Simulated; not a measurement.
What does this script print? It uses an electronic-structure code through its Python package.

The script reads `POSCAR_mg3zr`:
```text
Mg3Zr
1.0
   3.03262500    0.00000000    0.00000000
   0.00000000    5.11197800    0.00000000
   0.00000000    0.00000000    5.84259100
Mg Zr
3 1
Direct
   0.00000000    0.00000000    0.65595200
   0.00000000    0.50000000    0.33659100
   0.50000000    0.50000000    0.84946500
   0.50000000    0.00000000    0.15799200
```

`convert_mg3zr.py`:
```python
import dft
from ase.io import read


def main() -> None:
    atoms = read("POSCAR_mg3zr", format="vasp")
    xtal = dft.Crystal.from_ase(atoms)

    calc = (
        xtal.calculation()
        .kpoints(4, 3, 3)
        .scf(tolerance=1e-08)
        .eigensolver("davidson", mixed_precision=False)
        .occupations(dft.OccupationsMethod.METHFESSEL_PAXTON, width=0.3)
        .functional("r2scan", dispersion="d4")
        .basis(28 * dft.Ha)
    )
    print(calc.to_yaml())


if __name__ == "__main__":
    main()
```

Output of `python convert_mg3zr.py`:
```text
crystal:
  lattice:
    - [3.032625, 0.0, 0.0]
    - [0.0, 5.111978, 0.0]
    - [0.0, 0.0, 5.842591]
  atoms:
    - { symbol: Mg, position: [0.0, 0.0, 0.655952] }
    - { symbol: Mg, position: [0.0, 0.5, 0.336591] }
    - { symbol: Mg, position: [0.5, 0.5, 0.849465] }
    - { symbol: Zr, position: [0.5, 0.0, 0.157992] }
basis:
  ecutwfc: 761.918814887664
kpoints:
  mp_grid:
    grid: [4, 3, 3]
hamiltonian:
  xc: r2scan
  dispersion: d4
scf:
  convergence:
    dr2_threshold: 1.0e-08
  occupations:
    method: methfessel_paxton
    width: 0.3
  eigensolver:
    kind: davidson
    mixed_precision: false
```

The input is only written out: it wasn't run, and its settings aren't tested. The structure comes from a database and needn't be a stable phase.

The run behind this (4 atoms in its input) took 0.7 s of wall time on one thread of Arm Neoverse V2. The host was shared with other jobs. The program was a development build.
